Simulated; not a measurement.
What a strained TiGe2 layer does to its nuclei

Cell: a structure deposited in the COD, its atoms then relaxed with PBE in this cell.

```
CELL_PARAMETERS angstrom
0.00000 4.29700 4.43200
2.51500 0.00000 4.43200
2.51500 4.29700 0.00000
ATOMIC_POSITIONS crystal
Ti 0.00000 0.00000 0.00000
Ti 0.25000 0.25000 0.25000
Ge 0.66999 0.66999 0.33001
Ge 0.33001 0.33001 0.66999
Ge 0.58001 0.58001 0.91999
Ge 0.91999 0.91999 0.58001
```

Atoms are numbered from 1 in the order listed; like atoms form one site, named after its first atom.

The numbers come from a DFT calculation (PBE, plane waves and PAW, scalar-relativistic, 420 eV cutoff, Γ-centred 12×12×12 k-points, Fermi–Dirac smearing 0.05 eV).

The cell is stretched along z (the third Cartesian axis of the run's cell), x and y held, and the ions relax again each time.

| strain along z (%) | Ti: V along z (10²¹ V/m²) | Ge: V along z (10²¹ V/m²) |
| --- | --- | --- |
| -3 | 1.60 | 3.25 |
| -2 | 2.00 | 3.63 |
| -1 | 2.39 | 4.05 |
| 0 | 2.77 | 4.45 |
| +1 | 3.13 | 4.85 |
| +2 | 3.50 | 5.24 |
| +3 | ? | ? |

(1) Estimate the row at +3 % from the others.

## Answers

(1) Ti: 3.84; Ge: 5.62. Worked for Ti: a straight line through the other 6 rows has a slope of 0.380 × 10²¹ V/m² per per cent of strain and gives 3.90 at +3 %, against 3.84 from the run, so the response is nearly linear here. Worked for Ge: a straight line through the other 6 rows has a slope of 0.401 × 10²¹ V/m² per per cent of strain and gives 5.65 at +3 %, against 5.62 from the run, so the response is nearly linear here.

At this cell the PBE pressure is 2.9 GPa (principal stresses up to 8 GPa in size), so it isn't the equilibrium cell of PBE. With no gap above 0.1 eV, as in a metal, the gradients converge slowly in k; expect changes of a tenth or more on a denser mesh.

Timing: 7 timed runs behind this (inputs of 6 atoms) took 99 s to 2.9 min of wall time each (median 2.1 min), on one thread of Intel Xeon Platinum 8488C (Sapphire Rapids). Launch command: `dft run input.yaml --threads 1 --pin off --max-ram 3072MiB --backend cpu --events-out ev --progress --plain --runs-dir out`. The hosts were shared with other jobs. The program was a development build.
